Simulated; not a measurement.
The system is BiBrO.

```
CELL_PARAMETERS angstrom
3.91600 0.00000 0.00000
0.00000 3.91600 0.00000
0.00000 0.00000 8.07700
ATOMIC_POSITIONS crystal
Bi 0.50000 0.00000 0.84600
Bi 0.00000 0.50000 0.15400
Br 0.50000 0.00000 0.34700
Br 0.00000 0.50000 0.65300
O 0.50000 0.50000 0.00000
O 0.00000 0.00000 0.00000
```

Base run:

- Program: an electronic-structure code
- Functional: r2SCAN
- Potentials or basis: built-in PAW
- Cutoff: 500 eV (not typed: the program's choice for these potentials)
- k mesh: 7 × 7 × 4
- Occupations: fermi-dirac, width 0.05 eV
- Spin: no spin polarisation

Its results: band gap on the k mesh 2.56 eV, indirect (least direct gap 2.76 eV); pressure 1.5 GPa; largest force 0.090 eV/Å.

Question: The run is repeated on the same cell with these changes: functional from r2SCAN to BLYP; cutoff from 500 eV (not typed: the program's choice for these potentials) to 420 eV (not typed: the program's choice for these potentials). What comes out?

Answer: Band gap on the k mesh 2.26 eV, indirect (least direct gap 2.41 eV); pressure 8.1 GPa; largest force 0.639 eV/Å.

r2SCAN gives the wider gap, since meta-GGAs in the generalised Kohn-Sham scheme recover part of the derivative discontinuity.

Caveats: spin-orbit coupling is left out, which as a rule narrows the gap of such compounds by several tenths of an eV; the PAW data sets come from PBE, with cores solved anew for the run's functional, which leaves a small shift of forces and pressure.

Wall time of the runs with 6 atoms in the input: BLYP band structure, 6.4 s; r2SCAN band structure, 12 s. They ran on 2 threads of Intel Xeon 6975P-C (Granite Rapids). Launch command: `dft run input.yaml --threads 2 --pin off --max-ram 5632MiB --backend cpu --events-out ev --progress --plain --runs-dir out`. Each time covers all that its run computed. The hosts were shared, so the times are rough. The program was a development build.
